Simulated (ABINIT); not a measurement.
SrNbO3:

```
Nb Sr O
1.0
     4.06969    0.00000    0.00000
     0.00000    4.06969    0.00000
     0.00000    0.00000    4.06969
Nb Sr O
1 1 3
Cartesian
  0.0000 0.0000 0.0000
  2.0348 2.0348 2.0348
  2.0348 0.0000 0.0000
  0.0000 0.0000 2.0348
  0.0000 2.0348 0.0000
```

The cell comes from a database or a generator and needn't be the stable form of this composition.

| Quantity | Value |
| --- | --- |
| Program | ABINIT 10.8.3 (patched build) |
| Task | single point |
| Functional | PBE |
| Potentials or basis | JTH PAW PBE v2.0 |
| Cutoff | 626 eV |
| k mesh | 7 × 7 × 7 |
| Occupations | fermi-dirac, width 0.05 eV |
| Spin | no spin polarisation |

On this cell: pressure -1.7 GPa; largest force zero by symmetry; band gap on the k mesh none (metal or under the smearing width).

The same run follows on a disturbed copy (atoms moved at random, drawn with an rms of 0.05 Å):

```
Nb Sr O
1.0
     4.06969    0.00000    0.00000
     0.00000    4.06969    0.00000
     0.00000    0.00000    4.06969
Nb Sr O
1 1 3
Direct
  0.00085 0.99065 0.00649
  0.50079 0.51509 0.49518
  0.50953 0.98496 0.00450
  0.99426 0.99784 0.50332
  0.98366 0.50068 0.98868
```

Q: What does the disturbed cell give?

A: The energy (extrapolated to zero smearing) moves by +15.6 meV/atom; pressure -1.2 GPa; largest force 0.921 eV/Å; band gap on the k mesh none (metal or under the smearing width).

Forces on the atoms (eV/Å):
```
Nb  -0.001  0.659 -0.535
Sr   0.078 -0.148  0.125
O   -0.900  0.183  0.075
O    0.303 -0.083 -0.057
O    0.519 -0.611  0.393
```

Stress tensor (GPa, compression positive):
```
-1.21 -0.07 -0.02
-0.07 -1.06 -0.06
-0.02 -0.06 -1.40
```

Caveats: an odd number of electrons without spin polarisation forces a metal; a magnetic or distorted state may lie lower.

Time and hardware: of two timed runs behind this (PBE single point; inputs of 5 atoms), the shorter took 55 s of wall time and the longer 7.9 min, on one thread of Arm Neoverse V1. Launch command: `abinit run.abi > log 2>&1`. The hosts were shared with other jobs.
